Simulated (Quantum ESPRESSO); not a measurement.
# Cu3N (Pm-3m) in Quantum ESPRESSO: single point with PBE

Aim: the single point of Cu3N with PBE.

Everything below comes from runs of Quantum ESPRESSO 7.5. Logs are shortened: lines on timing, memory, paths and dates and some standing lists are left out, and cuts for length are marked.

## Step 1: The structure

Symmetry: Pm-3m, No. 221, cubic system. Conventional cell: a = 3.807 Å, b = 3.807 Å, c = 3.807 Å, α = 90.00°, β = 90.00°, γ = 90.00°. Around Cu (site symmetry 4/mmm) lie 2 N at 1.90 Å. N (site symmetry m-3m) is surrounded by 6 Cu at 1.90 Å.

## Step 2: Single point, PBE

run.py

```python
import numpy as np
from ase.calculators.espresso import Espresso, EspressoProfile
from ase.io import read

atoms = read('Cu3N.cif')

input_data = {
    'control': {'calculation': 'scf', 'prefix': 'pwscf', 'outdir': './tmp', 'tprnfor': True, 'tstress': True, 'disk_io': 'nowf'},
    'system': {'ecutwfc': 60.0, 'ecutrho': 480.0, 'nbnd': 27, 'occupations': 'smearing', 'smearing': 'fd', 'degauss': 0.00367493},
    'electrons': {'conv_thr': 8e-10, 'electron_maxstep': 120, 'mixing_beta': 0.5},
}
pseudopotentials = {'Cu': 'Cu.paw.z_11.ld1.psl.v1.0.0-low.upf', 'N': 'N.pbe-n-radius_5.UPF'}
profile = EspressoProfile(command='pw.x', pseudo_dir='pseudo')
dft = Espresso(profile=profile, input_data=input_data, pseudopotentials=pseudopotentials, kpts=(7, 7, 7), koffset=(0, 0, 0))
atoms.calc = dft

print(f'energy {atoms.get_potential_energy():.8f} eV')
print('forces (eV/A)')
print(np.round(atoms.get_forces(), 6))
print('stress (eV/A^3, Voigt)')
print(np.round(atoms.get_stress(), 8))
print(f'Fermi level {dft.get_fermi_level():.4f} eV')
```

Cu3N.cif

```cif
data_Cu3N
_cell_length_a 3.80700000
_cell_length_b 3.80700000
_cell_length_c 3.80700000
_cell_angle_alpha 90.00000000
_cell_angle_beta 90.00000000
_cell_angle_gamma 90.00000000
_space_group_name_H-M_alt 'P1'
_space_group_name_Hall 'P 1'
_space_group_IT_number 1
loop_
_space_group_symop_operation_xyz
'x,y,z'
loop_
_atom_site_label
_atom_site_type_symbol
_atom_site_symmetry_multiplicity
_atom_site_Wyckoff_symbol
_atom_site_fract_x
_atom_site_fract_y
_atom_site_fract_z
_atom_site_occupancy
Cu1 Cu 1 a 0.0000000000 0.0000000000 0.5000000000 1
Cu2 Cu 1 a 0.0000000000 0.5000000000 0.0000000000 1
Cu3 Cu 1 a 0.5000000000 0.0000000000 0.0000000000 1
N1 N 1 a 0.0000000000 0.0000000000 0.0000000000 1
```

Potentials or basis: SSSP 1.3 efficiency PBE.

Run with:

```sh
> OMP_NUM_THREADS=1 python run.py
```

The log of the run:

```text
energy -8971.53725863 eV
forces (eV/A)
[[0. 0. 0.]
 [0. 0. 0.]
 [0. 0. 0.]
 [0. 0. 0.]]
stress (eV/A^3, Voigt)
[-0.01118683 -0.01118683 -0.01118683 -0.         -0.         -0.        ]
Fermi level 8.8970 eV
```

espresso.pwi:

```text
&CONTROL
   calculation      = 'scf'
   tstress          = .true.
   tprnfor          = .true.
   outdir           = './tmp'
   prefix           = 'pwscf'
   disk_io          = 'nowf'
   pseudo_dir       = 'pseudo'
/
&SYSTEM
   nbnd             = 27
   ecutwfc          = 60.0
   ecutrho          = 480.0
   occupations      = 'smearing'
   degauss          = 0.00367493
   smearing         = 'fd'
   ntyp             = 2
   nat              = 4
   ibrav            = 0
/
&ELECTRONS
   electron_maxstep = 120
   conv_thr         = 8e-10
   mixing_beta      = 0.5
/
&IONS
/
&CELL
/
&FCP
/
&RISM
/
ATOMIC_SPECIES
Cu 63.546 Cu.paw.z_11.ld1.psl.v1.0.0-low.upf
N 14.007 N.pbe-n-radius_5.UPF

K_POINTS automatic
7 7 7  0 0 0

CELL_PARAMETERS angstrom
3.80700000000000 0.00000000000000 0.00000000000000
0.00000000000000 3.80700000000000 0.00000000000000
0.00000000000000 0.00000000000000 3.80700000000000

ATOMIC_POSITIONS angstrom
Cu 0.0000000000 0.0000000000 1.9035000000  
Cu 0.0000000000 1.9035000000 0.0000000000  
Cu 1.9035000000 0.0000000000 0.0000000000  
N 0.0000000000 0.0000000000 0.0000000000
```

espresso.pwo:

```text
This program is part of the open-source Quantum ESPRESSO suite
     for quantum simulation of materials; please cite
         "P. Giannozzi et al., J. Phys.:Condens. Matter 21 395502 (2009);
         "P. Giannozzi et al., J. Phys.:Condens. Matter 29 465901 (2017);
         "P. Giannozzi et al., J. Chem. Phys. 152 154105 (2020);
     in publications or presentations arising from this work. More details at

Warning: card &CELL ignored
Warning: card &FCP ignored
Warning: card &RISM ignored

     file Cu.paw.z_11.ld1.psl.v1.0.0-low.upf: wavefunction(s)  4S 3D renormalized
     Message from routine setup:
     using ibrav=0 with symmetry is DISCOURAGED, use correct ibrav instead

     G-vector sticks info
     --------------------
     sticks:   dense  smooth     PW     G-vecs:    dense   smooth      PW
     Sum        1993     989    293                66299    23439    3743

     Using Slab Decomposition

     bravais-lattice index     =            0
     lattice parameter (alat)  =       7.1942  a.u.
     unit-cell volume          =     372.3447 (a.u.)^3
     number of atoms/cell      =            4
     number of atomic types    =            2
     number of electrons       =        38.00
     number of Kohn-Sham states=           27
     kinetic-energy cutoff     =      60.0000  Ry
     charge density cutoff     =     480.0000  Ry
     scf convergence threshold =      8.0E-10
     mixing beta               =       0.5000
     number of iterations used =            8  plain     mixing
     Exchange-correlation= PBE
                           (   1   4   3   4   0   0   0)

     celldm(1)=   7.194187  celldm(2)=   0.000000  celldm(3)=   0.000000
     celldm(4)=   0.000000  celldm(5)=   0.000000  celldm(6)=   0.000000

     crystal axes: (cart. coord. in units of alat)
               a(1) = (   1.000000   0.000000   0.000000 )
               a(2) = (   0.000000   1.000000   0.000000 )
               a(3) = (   0.000000   0.000000   1.000000 )

     reciprocal axes: (cart. coord. in units 2 pi/alat)
               b(1) = (  1.000000  0.000000  0.000000 )
               b(2) = (  0.000000  1.000000  0.000000 )
               b(3) = (  0.000000  0.000000  1.000000 )

     PseudoPot. # 1 for Cu read from file:
     Cu.paw.z_11.ld1.psl.v1.0.0-low.upf
     Pseudo is Projector augmented-wave + core cor, Zval = 11.0
     Generated using &quot;atomic&quot; code by A. Dal Corso  v.6.3MaX
     Shape of augmentation charge: PSQ
     Using radial grid of 1199 points,  6 beta functions with:
                l(1) =   0
                l(2) =   0
                l(3) =   1
                l(4) =   1
                l(5) =   2
                l(6) =   2
     Q(r) pseudized with 0 coefficients

     PseudoPot. # 2 for N  read from file:
     N.pbe-n-radius_5.UPF
     Pseudo is Ultrasoft + core correction, Zval =  5.0
     Generated using "atomic" code by A. Dal Corso  v.5.1
     Using radial grid of 1085 points,  4 beta functions with:
                l(1) =   0
                l(2) =   0
                l(3) =   1
                l(4) =   1
     Q(r) pseudized with 0 coefficients

     atomic species   valence    mass     pseudopotential
     Cu               11.00    63.54600     Cu( 1.00)
     N                 5.00    14.00700     N ( 1.00)

     48 Sym. Ops., with inversion, found

   Cartesian axes

     site n.     atom                  positions (alat units)
         1        Cu     tau(   1) = (   0.0000000   0.0000000   0.5000000  )
         2        Cu     tau(   2) = (   0.0000000   0.5000000   0.0000000  )
         3        Cu     tau(   3) = (   0.5000000   0.0000000   0.0000000  )
         4        N      tau(   4) = (   0.0000000   0.0000000   0.0000000  )

     number of k points=    20  Fermi-Dirac smearing, width (Ry)=  0.0037
                       cart. coord. in units 2pi/alat
        k(    1) = (   0.0000000   0.0000000   0.0000000), wk =   0.0058309
        k(    2) = (   0.0000000   0.0000000   0.1428571), wk =   0.0349854
        k(    3) = (   0.0000000   0.0000000   0.2857143), wk =   0.0349854
        k(    4) = (   0.0000000   0.0000000   0.4285714), wk =   0.0349854
        k(    5) = (   0.0000000   0.1428571   0.1428571), wk =   0.0699708
        k(    6) = (   0.0000000   0.1428571   0.2857143), wk =   0.1399417
[... 12 lines left out ...]
        k(   19) = (   0.2857143   0.4285714   0.4285714), wk =   0.1399417
        k(   20) = (   0.4285714   0.4285714   0.4285714), wk =   0.0466472

     Dense  grid:    66299 G-vectors     FFT dimensions: (  54,  54,  54)

     Smooth grid:    23439 G-vectors     FFT dimensions: (  36,  36,  36)

     Initial potential from superposition of free atoms

     starting charge      37.9993, renormalised to      38.0000
     Starting wfcs are   31 randomized atomic wfcs

     Self-consistent Calculation

     iteration #  1     ecut=    60.00 Ry     beta= 0.50
     Davidson diagonalization with overlap
     ethr =  1.00E-02,  avg # of iterations =  4.4

     total energy              =    -659.15842146 Ry
     estimated scf accuracy    <       0.55427243 Ry

     iteration #  2     ecut=    60.00 Ry     beta= 0.50
     Davidson diagonalization with overlap
     ethr =  1.46E-03,  avg # of iterations =  2.2

     total energy              =    -659.31221330 Ry
     estimated scf accuracy    <       0.46167212 Ry

     iteration #  3     ecut=    60.00 Ry     beta= 0.50
     Davidson diagonalization with overlap
     ethr =  1.21E-03,  avg # of iterations =  1.5

     total energy              =    -659.39205759 Ry
     estimated scf accuracy    <       0.01658084 Ry

     iteration #  4     ecut=    60.00 Ry     beta= 0.50
     Davidson diagonalization with overlap
     ethr =  4.36E-05,  avg # of iterations =  4.1

     total energy              =    -659.39565274 Ry
     estimated scf accuracy    <       0.00197849 Ry

     iteration #  5     ecut=    60.00 Ry     beta= 0.50
     Davidson diagonalization with overlap
     ethr =  5.21E-06,  avg # of iterations =  3.9
[... 15 lines left out ...]
     total energy              =    -659.39588363 Ry
     estimated scf accuracy    <       0.00000098 Ry

     iteration #  8     ecut=    60.00 Ry     beta= 0.50
     Davidson diagonalization with overlap
     ethr =  2.58E-09,  avg # of iterations =  3.4

     total energy              =    -659.39588393 Ry
     estimated scf accuracy    <       0.00000006 Ry

     iteration #  9     ecut=    60.00 Ry     beta= 0.50
     Davidson diagonalization with overlap
     ethr =  1.48E-10,  avg # of iterations =  3.2

     total energy              =    -659.39588394 Ry
     estimated scf accuracy    <          9.5E-09 Ry

     iteration # 10     ecut=    60.00 Ry     beta= 0.50
     Davidson diagonalization with overlap
     ethr =  2.50E-11,  avg # of iterations =  2.2

     End of self-consistent calculation

          k = 0.0000 0.0000 0.0000 (  2945 PWs)   bands (ev):

    -8.2958   3.3406   3.7928   3.7928   3.7928   4.7474   4.7474   4.7474
     5.1677   5.1677   6.0915   6.0915   6.2905   6.2905   6.2905   6.8189
     6.8189   6.8189   6.8665   9.6581  13.9160  13.9160  15.2360  15.2360
    15.2360  20.8864  20.8865

          k = 0.0000 0.0000 0.1429 (  2918 PWs)   bands (ev):

    -8.2224   2.9288   3.5897   3.5897   3.6737   4.7685   4.9468   4.9468
     5.1794   5.2538   6.0932   6.2687   6.2924   6.2924   6.3405   6.8157
     6.8190   6.8757   6.8757   9.8799  13.0674  14.0401  15.3319  15.3319
    16.2512  19.7755  20.0471

          k = 0.0000 0.0000 0.2857 (  2906 PWs)   bands (ev):

    -8.0476   1.8699   3.2850   3.2850   4.0534   4.8182   5.1731   5.2184
     5.2184   5.4793   6.0950   6.2173   6.2965   6.2965   6.4015   6.6730
     6.8192   7.0365   7.0365  10.2093  12.2247  14.4331  15.5695  15.5695
    17.9604  17.9632  18.8015

          k = 0.0000 0.0000 0.4286 (  2906 PWs)   bands (ev):

    -7.8962   1.1701   3.1033   3.1033   4.5884   4.8610   5.0809   5.3513
     5.3513   5.7289   6.0856   6.1516   6.1731   6.2988   6.2988   6.5022
     6.8194   7.1981   7.1981  10.2291  11.9864  15.1208  15.8005  15.8005
    16.4473  18.0025  18.0025

          k = 0.0000 0.1429 0.1429 (  2925 PWs)   bands (ev):
[... 90 lines left out ...]
          k = 0.2857 0.2857 0.4286 (  2927 PWs)   bands (ev):

    -7.3839   1.0043   1.5226   1.5772   5.1996   5.3754   5.4561   5.5658
     5.7345   5.8226   5.9247   6.0006   6.0602   6.3504   6.4626   6.7269
     6.7496   7.6227   8.2755  10.9473  11.1582  11.9234  14.3224  15.6697
    16.2082  17.6097  22.0923

          k = 0.2857 0.4286 0.4286 (  2943 PWs)   bands (ev):

    -7.2247   0.9496   0.9575   1.4760   5.1581   5.5109   5.5347   5.6131
     5.6699   5.8127   5.8262   6.2319   6.2415   6.3803   6.4907   6.7114
     7.3127   7.8335   8.3731   9.7264  11.3115  11.3764  14.5241  16.0596
    16.5042  16.5928  21.2391

          k = 0.4286 0.4286 0.4286 (  2947 PWs)   bands (ev):

    -7.0626   0.8924   0.8924   0.9087   5.0546   5.5905   5.6174   5.6174
     5.6750   5.6750   5.7077   6.4455   6.4455   6.6382   6.6382   6.7833
     7.8134   8.3903   8.3903   9.9637   9.9637  10.1323  15.2054  15.9758
    16.4973  16.4973  20.1441

     the Fermi energy is     8.8970 ev

!    total energy              =    -659.39588394 Ry
     estimated scf accuracy    <          3.7E-10 Ry
     smearing contrib. (-TS)   =      -0.00000067 Ry
     internal energy E=F+TS    =    -659.39588327 Ry

     The total energy is F=E-TS. E is the sum of the following terms:
     one-electron contribution =    -164.74186462 Ry
     hartree contribution      =     130.37534491 Ry
     xc contribution           =    -139.30440889 Ry
     ewald contribution        =    -216.20784079 Ry
     one-center paw contrib.   =    -269.51711388 Ry

     convergence has been achieved in  10 iterations

     Forces acting on atoms (cartesian axes, Ry/au):

     atom    1 type  1   force =     0.00000000    0.00000000    0.00000000
     atom    2 type  1   force =     0.00000000    0.00000000    0.00000000
     atom    3 type  1   force =     0.00000000    0.00000000    0.00000000
     atom    4 type  2   force =     0.00000000    0.00000000    0.00000000

     Total force =     0.000000     Total SCF correction =     0.000000

     Computing stress (Cartesian axis) and pressure

          total   stress  (Ry/bohr**3)                   (kbar)     P=       17.92
   0.00012184   0.00000000   0.00000000           17.92        0.00        0.00
   0.00000000   0.00012184   0.00000000            0.00       17.92        0.00
   0.00000000   0.00000000   0.00012184            0.00        0.00       17.92

=------------------------------------------------------------------------------=
   JOB DONE.
=------------------------------------------------------------------------------=
```

Run time: 39 s. Hardware: 1 thread of Arm Neoverse V1, shared host; peak memory 0.29 GiB.

What came out:

| Quantity | Value |
| --- | --- |
| Free energy | -8971.5380 eV |
| Pressure | 1.8 GPa |
| Band gap on the k mesh | 0.97 eV, indirect (least direct gap 1.35 eV) |

Caveat: an odd mesh through Γ misses points on the zone boundary, where band edges often lie.

## Step 3: The reference run

An earlier run on the cell as given: functional PBE; potentials or basis SSSP 1.3 efficiency PBE; cutoff 816 eV; density cutoff 6531 eV; k mesh 7 × 7 × 7; occupations fermi-dirac, width 0.05 eV; no spin polarisation.

* Pressure: 1.8 GPa
* Band gap on the k mesh: 0.97 eV, indirect (least direct gap 1.35 eV)
